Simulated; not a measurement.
## Step by step: ZrGa3, 15 steps of 3.0 fs from 1200 K

Theory: DFT, r2SCAN, all-electron LAPW, scalar-relativistic.

Command: `dft run input.yaml --threads 2 --pin off --max-ram 6144MiB --backend cpu --events-out ev --progress --plain --runs-dir out` The run took 20 min on 2 threads of Intel(R) Xeon(R) Platinum 8259CL CPU @ 2.50GHz (Skylake/Cascade Lake), with other jobs on the host, peak memory 1 GiB.

```yaml
crystal:
  lattice:
    - [-1.9855, 1.9855, 4.3645]
    - [1.9855, -1.9855, 4.3645]
    - [1.9855, 1.9855, -4.3645]
  atoms:
    - { symbol: Zr, position: [0.0, 0.0, 0.0] }
    - { symbol: Ga, position: [0.5, 0.5, 0.0] }
    - { symbol: Ga, position: [0.75, 0.25, 0.5] }
    - { symbol: Ga, position: [0.25, 0.75, 0.5] }
kpoints:
  mp_grid: { grid: [5, 5, 7] }
scf:
  occupations: { method: fermi_dirac, width: 0.08 }
hamiltonian:
  xc: r2scan
  pseudopotentials: { kind: all_electron, lapw: { basis_error: 0.001 } }
output:
  forces: true
  stress: true
md:
  timestep: 3.0
  n_steps: 15
  ensemble: nve
  temperature: 1200
  initial_velocities: maxwell_boltzmann
  seed: 31803
```

Spin polarisation is left out, and whether a magnetic state lies lower isn't shown here.

The cell comes from COD entry 1523054, which wasn't checked; take it as a given geometry. It is an old determination, and later ones may differ.

Each frame lists Cartesian positions (Å) and forces (eV/Å). Free energies count from the first step, -256671.0014 eV.

Step 0 (t = 0.0 fs): E = 0.0 meV, T = 1200 K, conserved energy 0.0 meV

```
Zr    0.0000    0.0000    0.0000     0.000   0.000   0.000
Ga    0.0000    0.0000    4.3645     0.000   0.000   0.000
Ga    0.0000    1.9855    2.1822     0.005  -0.005   0.000
Ga    1.9855    0.0000    2.1822    -0.005   0.005   0.000
```

Step 1 (t = 3.0 fs): E = +1.7 meV, T = 1196 K, conserved energy 0.0 meV

```
Zr   -0.0035   -0.0039    0.0140     0.000   0.083  -0.061
Ga   -0.0064    0.0072    4.3438     0.028  -0.082   0.002
Ga    0.0172    1.9859    2.1843    -0.072  -0.010   0.024
Ga    1.9793   -0.0024    2.1826     0.044   0.010   0.035
```

Step 2 (t = 6.0 fs): E = +6.8 meV, T = 1182 K, conserved energy 0.0 meV

```
Zr   -0.0070   -0.0078    0.0280    -0.003   0.164  -0.120
Ga   -0.0128    0.0142    4.3231     0.052  -0.163   0.003
Ga    0.0343    1.9863    2.1863    -0.143  -0.016   0.047
Ga    1.9731   -0.0048    2.1829     0.093   0.014   0.070
```

Step 3 (t = 9.0 fs): E = +15.1 meV, T = 1161 K, conserved energy +0.1 meV

```
Zr   -0.0105   -0.0115    0.0419    -0.008   0.243  -0.177
Ga   -0.0191    0.0210    4.3024     0.074  -0.240   0.004
Ga    0.0512    1.9866    2.1884    -0.208  -0.021   0.068
Ga    1.9671   -0.0072    2.1833     0.143   0.018   0.105
```

Step 4 (t = 12.0 fs): E = +26.0 meV, T = 1133 K, conserved energy +0.1 meV

```
Zr   -0.0140   -0.0149    0.0556    -0.016   0.317  -0.230
Ga   -0.0254    0.0276    4.2817     0.092  -0.313   0.005
Ga    0.0679    1.9869    2.1906    -0.269  -0.027   0.087
Ga    1.9613   -0.0095    2.1839     0.193   0.023   0.138
```

Step 5 (t = 15.0 fs): E = +39.3 meV, T = 1099 K, conserved energy +0.1 meV

```
Zr   -0.0175   -0.0181    0.0691    -0.025   0.384  -0.280
Ga   -0.0315    0.0338    4.2610     0.107  -0.379   0.008
Ga    0.0842    1.9872    2.1929    -0.325  -0.032   0.102
Ga    1.9556   -0.0118    2.1847     0.243   0.027   0.171
```

Step 6 (t = 18.0 fs): E = +54.3 meV, T = 1061 K, conserved energy +0.2 meV

```
Zr   -0.0210   -0.0209    0.0823    -0.034   0.444  -0.327
Ga   -0.0375    0.0394    4.2403     0.119  -0.439   0.014
Ga    0.1001    1.9875    2.1954    -0.376  -0.037   0.113
Ga    1.9503   -0.0141    2.1856     0.292   0.032   0.201
```

Step 7 (t = 21.0 fs): E = +70.5 meV, T = 1019 K, conserved energy +0.2 meV

```
Zr   -0.0246   -0.0232    0.0952    -0.043   0.496  -0.371
Ga   -0.0433    0.0446    4.2197     0.128  -0.492   0.022
Ga    0.1156    1.9877    2.1980    -0.424  -0.042   0.121
Ga    1.9454   -0.0164    2.1868     0.339   0.037   0.228
```

Step 8 (t = 24.0 fs): E = +87.5 meV, T = 975 K, conserved energy +0.2 meV

```
Zr   -0.0282   -0.0251    0.1077    -0.051   0.538  -0.410
Ga   -0.0490    0.0491    4.1991     0.133  -0.535   0.035
Ga    0.1305    1.9878    2.2007    -0.467  -0.046   0.123
Ga    1.9409   -0.0186    2.1883     0.385   0.042   0.251
```

Step 9 (t = 27.0 fs): E = +105.0 meV, T = 930 K, conserved energy +0.2 meV

```
Zr   -0.0319   -0.0265    0.1199    -0.058   0.570  -0.445
Ga   -0.0545    0.0530    4.1785     0.136  -0.569   0.053
Ga    0.1449    1.9879    2.2036    -0.506  -0.049   0.121
Ga    1.9368   -0.0207    2.1901     0.427   0.048   0.271
```

Step 10 (t = 30.0 fs): E = +122.4 meV, T = 885 K, conserved energy +0.3 meV

```
Zr   -0.0356   -0.0273    0.1316    -0.062   0.592  -0.476
Ga   -0.0598    0.0561    4.1580     0.137  -0.594   0.076
Ga    0.1586    1.9880    2.2066    -0.541  -0.051   0.114
Ga    1.9333   -0.0228    2.1922     0.466   0.054   0.286
```

Step 11 (t = 33.0 fs): E = +139.7 meV, T = 841 K, conserved energy +0.3 meV

```
Zr   -0.0393   -0.0276    0.1429    -0.064   0.602  -0.502
Ga   -0.0650    0.0585    4.1375     0.135  -0.609   0.106
Ga    0.1716    1.9880    2.2098    -0.572  -0.052   0.101
Ga    1.9304   -0.0249    2.1947     0.500   0.059   0.295
```

Step 12 (t = 36.0 fs): E = +156.4 meV, T = 798 K, conserved energy +0.3 meV

```
Zr   -0.0432   -0.0273    0.1537    -0.062   0.602  -0.525
Ga   -0.0700    0.0602    4.1172     0.132  -0.614   0.142
Ga    0.1840    1.9879    2.2130    -0.598  -0.052   0.084
Ga    1.9281   -0.0268    2.1976     0.529   0.065   0.299
```

Step 13 (t = 39.0 fs):

```
Zr   -0.0471   -0.0265    0.1640
Ga   -0.0749    0.0611    4.0971
Ga    0.1955    1.9877    2.2165
Ga    1.9264   -0.0287    2.2008
```

Step 14 (t = 42.0 fs): E = +187.8 meV, T = 717 K, conserved energy +0.3 meV

```
Zr   -0.0510   -0.0250    0.1738    -0.049   0.570  -0.556
Ga   -0.0795    0.0612    4.0772     0.122  -0.597   0.233
Ga    0.2064    1.9875    2.2199    -0.638  -0.049   0.036
Ga    1.9254   -0.0305    2.2044     0.566   0.076   0.288
```

Step 15 (t = 45.0 fs): E = +202.6 meV, T = 679 K, conserved energy +0.3 meV

```
Zr   -0.0550   -0.0231    0.1831    -0.038   0.540  -0.566
Ga   -0.0841    0.0606    4.0576     0.117  -0.576   0.288
Ga    0.2164    1.9872    2.2235    -0.652  -0.045   0.005
Ga    1.9252   -0.0321    2.2084     0.573   0.081   0.273
```

Task: Give the energy and forces of step 13.

Result: E = +172.5 meV, T = 757 K, conserved energy +0.3 meV
```
Zr   -0.0471   -0.0265    0.1640    -0.058   0.591  -0.543
Ga   -0.0749    0.0611    4.0971     0.127  -0.610   0.184
Ga    0.1955    1.9877    2.2165    -0.621  -0.051   0.062
Ga    1.9264   -0.0287    2.2008     0.551   0.071   0.297
```

Task: What is the mean temperature over the last 8 frames?

Result: 823 K; so short a run of so small a cell isn't equilibrated.
